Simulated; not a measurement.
# NbAs2: convergence and cost

An exercise on one series of results from a longer session: the logs are not shown, and one member is left open.

Program: an electronic-structure code. Level of theory: DFT r2SCAN, scalar-relativistic, plane waves, PAW for the base; runs at other levels say so in their headings and inputs. These are calculated values, not measurements.

2 further runs of the same task are left out: 1 that didn't finish, 1 set aside as unsound or not needed.

## Starting point

The structure is monoclinic, space group C2/m (No. 12). Conventional cell: a = 9.368 Å, b = 3.396 Å, c = 7.799 Å, α = 90.00°, β = 119.42°, γ = 90.00°. Nb (site symmetry m) has 8 As at 2.66 to 2.74 Å and 1 Nb at 3.04 Å in its first shell of neighbours. Around As (site symmetry m) lie 5 Nb at 2.70 to 2.74 Å. Around As (site symmetry m) lie 1 As at 2.44 Å and 3 Nb at 2.66 to 2.67 Å.

As a file:

```
CELL_PARAMETERS angstrom
4.68400 -1.69800 0.00000
4.68400 1.69800 0.00000
-3.83093 0.00000 6.79326
ATOMIC_POSITIONS crystal
Nb 0.15740 0.15740 0.19650
Nb 0.84260 0.84260 0.80350
As 0.40590 0.40590 0.10840
As 0.59410 0.59410 0.89160
As 0.86000 0.86000 0.47200
As 0.14000 0.14000 0.52800
```

The structure comes from the Crystallography Open Database; it is used as listed.

## The base run, which the others are set against

File input.yaml:

```yaml
crystal:
  lattice:
    - [4.684, -1.698, 0.0]
    - [4.684, 1.698, 0.0]
    - [-3.83093, 0.0, 6.79326]
  atoms:
    - { symbol: Nb, position: [0.1574, 0.1574, 0.1965] }
    - { symbol: Nb, position: [0.8426, 0.8426, 0.8035] }
    - { symbol: As, position: [0.4059, 0.4059, 0.1084] }
    - { symbol: As, position: [0.5941, 0.5941, 0.8916] }
    - { symbol: As, position: [0.86, 0.86, 0.472] }
    - { symbol: As, position: [0.14, 0.14, 0.528] }
basis:
  ecutwfc: 500
kpoints:
  mp_grid: { grid: [12, 12, 6] }
hamiltonian:
  xc: r2scan
scf:
  occupations: { method: gaussian, width: 0.1 }
output:
  forces: true
  stress: true
  eigenvalues: true
  populations: true
  write_density: true
  write_potential: true
  elf: true
  volumetric_format: npy
```

It was run beforehand and gave: -4764.8701 eV/atom at zero smearing, pressure 1.25 GPa, largest force 0.171 eV/Å, no gap on the mesh, in 8 SCF cycles and 5.7 min.

Set-up of the first run:

File input.yaml:

```yaml
crystal:
  lattice:
    - [4.684, -1.698, 0.0]
    - [4.684, 1.698, 0.0]
    - [-3.83093, 0.0, 6.79326]
  atoms:
    - { symbol: Nb, position: [0.1574, 0.1574, 0.1965] }
    - { symbol: Nb, position: [0.8426, 0.8426, 0.8035] }
    - { symbol: As, position: [0.4059, 0.4059, 0.1084] }
    - { symbol: As, position: [0.5941, 0.5941, 0.8916] }
    - { symbol: As, position: [0.86, 0.86, 0.472] }
    - { symbol: As, position: [0.14, 0.14, 0.528] }
basis:
  ecutwfc: 420
kpoints:
  mp_grid: { grid: [12, 12, 6] }
hamiltonian:
  xc: lda
scf:
  occupations: { method: gaussian, width: 0.1 }
output:
  forces: true
  stress: true
  eigenvalues: true
```

The run is started by

```bash
dft run input.yaml --threads 1 --pin off --max-ram 2560MiB --backend cpu --events-out ev --progress --plain --runs-dir out
```

Steps of the session up to this table: Functional: LDA; Functional set to PBE; Functional set to PBEsol.

One of the session's tables, all rows but one given; the rest of the session is left out.

It belongs to the step «The sweep of the functional side by side». 

| functional | largest force (eV/Å) |
| --- | --- |
| r2SCAN | 0.171 |
| LDA | ? |
| PBE | 0.135 |
| PBEsol | 0.201 |

**Question.** Estimate the row for LDA.

As computed: largest force (eV/Å): 0.234. In the column «largest force (eV/Å)» it is the highest.

Wall times with 6 atoms in the input, where recorded: PBEsol single point, 1.9 min; PBE single point, 2 min; LDA single point, 2 min; r2SCAN single point, 6.6 min. They ran on one thread of Intel Xeon at 2.5 GHz (Skylake/Cascade Lake). Each time covers all that its run computed. The hosts were shared with other jobs. The program was a development build.
